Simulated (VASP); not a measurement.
# Sr3AsN (Pm-3m) in VASP: notebook

The runs below take Sr3AsN through single point, with PBEsol.

Program: VASP 6.6.1. These are calculated values, not measurements. Logs are shortened: lines on timing, memory, paths and dates and some standing lists are left out, and cuts for length are marked.

## Step 1: The crystal as given

The structure is cubic, space group Pm-3m (No. 221). Conventional cell: a = 5.096 Å, b = 5.096 Å, c = 5.096 Å, α = 90.00°, β = 90.00°, γ = 90.00°. Sr (site symmetry 4/mmm) is surrounded by 2 N at 2.55 Å. Around As (site symmetry m-3m) lie 12 Sr at 3.60 Å. N (site symmetry m-3m) is surrounded by 6 Sr at 2.55 Å.

The cell comes from a database or a generator and needn't be the stable form of this composition.

## Step 2: Single point, PBEsol

Input file INCAR:

```
SYSTEM = Sr3AsN
PREC     = Accurate       ! precision mode
ENCUT    = 520            ! plane-wave cutoff, eV
EDIFF    = 1E-7           ! SCF threshold, eV
ISMEAR   = 0              ! smearing method
SIGMA    = 0.05           ! smearing width, eV
LREAL    = .FALSE.        ! projectors in reciprocal space
LASPH    = .TRUE.         ! aspherical terms in the spheres
NELM     = 80             ! most SCF steps
ALGO     = Fast           ! electronic algorithm
ISIF     = 2              ! what is computed and relaxed
LWAVE    = .FALSE.        ! write WAVECAR
LCHARG   = .TRUE.         ! write CHGCAR
GGA      = PS             ! functional
LELF     = .TRUE.         ! ELF
LVHAR    = .TRUE.       
NBANDS   = 28             ! bands
```

Input file KPOINTS:

```
regular mesh
0
G
  8 8 8
  0 0 0
```

Input file POSCAR:

```
Sr3AsN
1.0
    5.0956693900      0.0000000000      0.0000000000
    0.0000000000      5.0956693900      0.0000000000
    0.0000000000      0.0000000000      5.0956693900
Sr As N
3 1 1
Direct
    0.0000000000      0.5000000000      0.5000000000
    0.5000000000      0.0000000000      0.5000000000
    0.5000000000      0.5000000000      0.0000000000
    0.0000000000      0.0000000000      0.0000000000
    0.5000000000      0.5000000000      0.5000000000
```

Potentials or basis: VASP PAW PBE potentials, release 64 (Sr_sv, As, N).

Command:

```bash
cat potpaw_PBE.64/Sr_sv/POTCAR potpaw_PBE.64/As/POTCAR potpaw_PBE.64/N/POTCAR > POTCAR
mpirun -np 1 vasp_std > vasp.out
```

OUTCAR:

```text
SYSTEM = Sr3AsN
   PREC = Accurate
   ENCUT = 520
   EDIFF = 1E-7
   ISMEAR = 0
   LREAL = .FALSE.
   LASPH = .TRUE.
   NELM = 80
   ISIF = 2
   GGA = PS

 ion  position               nearest neighbor table
   1  0.000  0.500  0.500-   5 2.55   5 2.55   4 3.60   2 3.60   3 3.60   4 3.60   2 3.60   4 3.60
                             4 3.60   2 3.60   3 3.60   3 3.60   3 3.60   2 3.60
   2  0.500  0.000  0.500-   5 2.55   5 2.55   4 3.60   1 3.60   3 3.60   4 3.60   1 3.60   3 3.60
                             3 3.60   3 3.60   1 3.60   4 3.60   4 3.60   1 3.60
   3  0.500  0.500  0.000-   5 2.55   5 2.55   4 3.60   1 3.60   1 3.60   2 3.60   2 3.60   2 3.60
                             4 3.60   2 3.60   1 3.60   4 3.60   1 3.60   4 3.60
   4  0.000  0.000  0.000-   1 3.60   2 3.60   3 3.60   1 3.60   2 3.60   1 3.60   3 3.60   1 3.60
                             2 3.60   3 3.60   2 3.60   3 3.60
   5  0.500  0.500  0.500-   1 2.55   2 2.55   3 2.55   3 2.55   2 2.55   1 2.55

  LATTYP: Found a simple cubic cell.
 ALAT       =     5.0956693900

  Lattice vectors:

 A1 = (   5.0956693900,   0.0000000000,   0.0000000000)
 A2 = (   0.0000000000,   5.0956693900,   0.0000000000)
 A3 = (   0.0000000000,   0.0000000000,   5.0956693900)

Analysis of symmetry for initial positions (statically):
=====================================================================
 Subroutine PRICEL returns:
 Original cell was already a primitive cell.

 Routine SETGRP: Setting up the symmetry group for a
 simple cubic supercell.

 Subroutine GETGRP returns: Found 48 space group operations
 (whereof 48 operations were pure point group operations)
 out of a pool of 48 trial point group operations.

The static configuration has the point symmetry O_h .

Analysis of symmetry for dynamics (positions and initial velocities):
=====================================================================
 Subroutine PRICEL returns:
 Original cell was already a primitive cell.

 Routine SETGRP: Setting up the symmetry group for a
 simple cubic supercell.

 Subroutine GETGRP returns: Found 48 space group operations
 (whereof 48 operations were pure point group operations)
 out of a pool of 48 trial point group operations.

The dynamic configuration has the point symmetry O_h .

 Subroutine INISYM returns: Found 48 space group operations
 (whereof 48 operations are pure point group operations),
 and found     1 'primitive' translations

----------------------------------------------------------------------------------------

                                     Primitive cell

  volume of cell :     132.3134

  direct lattice vectors                    reciprocal lattice vectors
     5.095669390  0.000000000  0.000000000     0.196245071  0.000000000  0.000000000
     0.000000000  5.095669390  0.000000000     0.000000000  0.196245071  0.000000000
     0.000000000  0.000000000  5.095669390     0.000000000  0.000000000  0.196245071

  length of vectors
     5.095669390  5.095669390  5.095669390     0.196245071  0.196245071  0.196245071

  position of ions in fractional coordinates (direct lattice)
     0.000000000  0.500000000  0.500000000
     0.500000000  0.000000000  0.500000000
     0.500000000  0.500000000  0.000000000
     0.000000000  0.000000000  0.000000000
     0.500000000  0.500000000  0.500000000

  ion indices of the primitive-cell ions
   primitive index   ion index
                 1           1
                 2           2
                 3           3
                 4           4
                 5           5

----------------------------------------------------------------------------------------

 KPOINTS: regular mesh

Automatic generation of k-mesh.
 Grid dimensions read from file:
 generate k-points for:    8    8    8

 Generating k-lattice:

  Cartesian coordinates                     Fractional coordinates (reciprocal lattice)
     0.024530634  0.000000000  0.000000000     0.125000000  0.000000000  0.000000000
     0.000000000  0.024530634  0.000000000     0.000000000  0.125000000  0.000000000
     0.000000000  0.000000000  0.024530634     0.000000000  0.000000000  0.125000000

  Length of vectors
     0.024530634  0.024530634  0.024530634

  Shift w.r.t. Gamma in fractional coordinates (k-lattice)
     0.000000000  0.000000000  0.000000000

 Subroutine IBZKPT returns following result:
 ===========================================

 Found     35 irreducible k-points:

 Following reciprocal coordinates:
            Coordinates               Weight
  0.000000  0.000000  0.000000      1.000000
  0.125000  0.000000  0.000000      6.000000
  0.250000  0.000000  0.000000      6.000000
  0.375000  0.000000  0.000000      6.000000
  0.500000  0.000000  0.000000      3.000000
  0.125000  0.125000  0.000000     12.000000
[... 16 lines left out ...]
  0.375000  0.375000  0.125000     24.000000
  0.500000  0.375000  0.125000     24.000000
 [... further k-points ...]
   k-points           NKPTS =     35   k-points in BZ     NKDIM =     35   number of bands    NBANDS=     28
   number of dos      NEDOS =    301   number of ions     NIONS =      5
   total plane-waves  NPLWV =  64000
   dimension x,y,z NGX =    40 NGY =   40 NGZ =   40
   dimension x,y,z NGXF=    80 NGYF=   80 NGZF=   80
   ions per type =               3   1   1
   NGX,Y,Z   is equivalent  to a cutoff of  13.05, 13.05, 13.05 a.u.
   NGXF,Y,Z  is equivalent  to a cutoff of  26.10, 26.10, 26.10 a.u.
 SYSTEM =  Sr3AsN
   PREC   = accura    normal or accurate (medium, high low for compatibility)
   ISTART =      0    job   : 0-new  1-cont  2-samecut
   ICHARG =      2    charge: 1-file 2-atom 10-const
   ISPIN  =      1    spin polarized calculation?
   LNONCOLLINEAR =      F non collinear calculations
   LSORBIT =      F    spin-orbit coupling
   LASPH  =      T    aspherical Exc in radial PAW
   ENCUT  =  520.0 eV  38.22 Ry    6.18 a.u.   9.47  9.47  9.47*2*pi/ulx,y,z
   NELM   =     80;   NELMIN=  2; NELMDL= -5     # of ELM steps
   EDIFF  = 0.1E-06   stopping-criterion for ELM
   LREAL  =      F    real-space projection
   EDIFFG = 0.1E-05   stopping-criterion for IOM
   NSW    =      0    number of steps for IOM
   IBRION =     -1    ionic relax: 0-MD 1-quasi-New 2-CG
   NFREE  =      0    steps in history (QN), initial steepest desc. (CG)
   ISIF   =      2    stress and relaxation
   ISYM   =      2    0-nonsym 1-usesym 2-fastsym
   POTIM  = 0.5000    time-step for ionic-motion
   TEBEG  =    0.0;   TEEND  =   0.0 temperature during run
   PSTRESS=    0.0 pullay stress
   NELECT =      40.0000    total number of electrons
   NUPDOWN=      -1.0000    fix difference up-down
   EMIN   =  10.00;   EMAX   =-10.00  energy-range for DOS
   EFERMI =   0.00;   METHOD = LEGACY
   ISMEAR =     0;   SIGMA  =   0.05  broadening in eV -4-tet -1-fermi 0-gaus
   EFERMI_NEDOS =   21; number of points for ismear=-14 and -15
   IALGO  =     68    algorithm
   IMIX   =      4    mixing-type and parameters
     AMIX     =   0.40;   BMIX     =  1.00
     AMIX_MAG =   1.60;   BMIX_MAG =  1.00
  volume/ion in A,a.u.               =      26.46       178.58
  Fermi-wavevector in a.u.,A,eV,Ry     =   1.098737  2.076311 16.425254  1.207222
  Thomas-Fermi vector in A             =   2.235119
   LORBIT       =      0    0 simple, 1 ext, 2 COOP (PROOUT), +10 PAW based schemes
   GGA     = PS    functional components
   LHFCALC =     F    Hartree Fock is set to
   AEXX    =    0.0000 exact exchange contribution
   IVDW    =     0    specifies the selected vdW correction
   LEPSILON=     F    determine dielectric tensor
   LRPA    =     F    only Hartree local field effects (RPA)
 non-spin polarized calculation
 RMM-DIIS sequential band-by-band and
 Gauss-broadening in eV      SIGMA  =   0.05
  energy-cutoff  :      520.00
  volume of cell :      132.31
 maximum number of plane-waves:      3595
 NGX is ok and might be reduce to    40
   NGX = 19   NGY = 19   NGZ = 19

 number of electron      40.0000001 magnetization

 Free energy of the ion-electron system (eV)
  ---------------------------------------------------
  ext. energy  EPLUGINS =         0.00000000
  ---------------------------------------------------
  free energy    TOTEN  =       -23.82116181 eV

  energy without entropy =      -23.82116181  energy(sigma->0) =      -23.82116181

 E-fermi :   3.0696     XC(G=0):  -9.2643

 val. band max:        2.8782829796   @ k =   0.0000   0.0000   0.0000
 cond. band min:       3.2544801671   @ k =   0.0000   0.0000   0.0000
 fundamental gap:      0.3761971875
 Fermi energy:         3.0696113782

 k-point     1 :       0.0000    0.0000    0.0000
  band No.  band energies     occupation
      1     -32.0455      2.00000
      2     -31.9113      2.00000
      3     -31.9113      2.00000
      4     -14.4515      2.00000
      5     -14.4515      2.00000
      6     -14.4515      2.00000
[... 20 lines left out ...]
     27       7.6420      0.00000
     28       7.6420      0.00000

 k-point     2 :       0.1250    0.0000    0.0000
  band No.  band energies     occupation
      1     -32.0410      2.00000
      2     -31.9158      2.00000
      3     -31.9113      2.00000
      4     -14.4394      2.00000
      5     -14.4368      2.00000
      6     -14.4368      2.00000
[... 20 lines left out ...]
     27       7.4445      0.00000
     28       7.7614      0.00000

 k-point     3 :       0.2500    0.0000    0.0000
  band No.  band energies     occupation
      1     -32.0284      2.00000
      2     -31.9282      2.00000
      3     -31.9111      2.00000
      4     -14.4007      2.00000
      5     -14.3965      2.00000
      6     -14.3965      2.00000
[... 616 lines left out ...]
      3     -31.9359      2.00000
      4     -14.6110      2.00000
      5     -14.4315      2.00000
      6     -14.2815      2.00000
[... 20 lines left out ...]
     27       7.2786      0.00000
     28       7.3634      0.00000

 k-point    24 :       0.5000    0.3750    0.1250
  band No.  band energies     occupation
      1     -31.9712      2.00000
      2     -31.9549      2.00000
      3     -31.9394      2.00000
      4     -14.6335      2.00000
      5     -14.4594      2.00000
      6     -14.2879      2.00000
[... 20 lines left out ...]
     27       7.3216      0.00000
     28       7.5698      0.00000

 [... further k-points ...]

------------------------ aborting loop because EDIFF is reached ----------------------------------------

  FORCE on cell =-STRESS in cart. coord.  units (eV):
  Direction    XX          YY          ZZ          XY          YZ          ZX
  --------------------------------------------------------------------------------------
  -------------------------------------------------------------------------------------
  Total       -1.0371769     -1.0371769     -1.0371769      0.0000000     -0.0000000      0.0000000
  in kB      -12.5591343    -12.5591343    -12.5591343      0.0000000     -0.0000000      0.0000000
  external PRESSURE =     -12.5591343 kB  Pullay stress =       0.0000000 kB

 VOLUME and BASIS-vectors are now :
 -----------------------------------------------------------------------------
  energy-cutoff  :      520.00
  volume of cell :      132.31
      direct lattice vectors                 reciprocal lattice vectors
     5.095669390  0.000000000  0.000000000     0.196245071  0.000000000  0.000000000
     0.000000000  5.095669390  0.000000000     0.000000000  0.196245071  0.000000000
     0.000000000  0.000000000  5.095669390     0.000000000  0.000000000  0.196245071

 POSITION                                       TOTAL-FORCE (eV/Angst)
 -----------------------------------------------------------------------------------
      0.00000      2.54783      2.54783         0.000000      0.000000      0.000000
      2.54783      0.00000      2.54783         0.000000      0.000000      0.000000
      2.54783      2.54783      0.00000         0.000000      0.000000      0.000000
      0.00000      0.00000      0.00000         0.000000      0.000000      0.000000
      2.54783      2.54783      2.54783         0.000000      0.000000      0.000000
 -----------------------------------------------------------------------------------
    total drift:                                0.000000     -0.000000     -0.000000

  FREE ENERGIE OF THE ION-ELECTRON SYSTEM (eV)
  ---------------------------------------------------
  free  energy   TOTEN  =       -23.8211618114 eV

  energy  without entropy=      -23.8211618112  energy(sigma->0) =      -23.82116181
```

It took 4.8 min on 1 thread of Intel Xeon Platinum 8259CL at 2.50GHz (Skylake/Cascade Lake), shared host; peak memory 0.31 GiB.

Results:

```
Free energy            : -23.8212 eV
Pressure               : -1.3 GPa
Band gap on the k mesh : 0.38 eV, direct
```

Caveat: the PAW data sets were made with another functional, which shifts forces and pressure a little.

(Continued in part 2 of 2.)
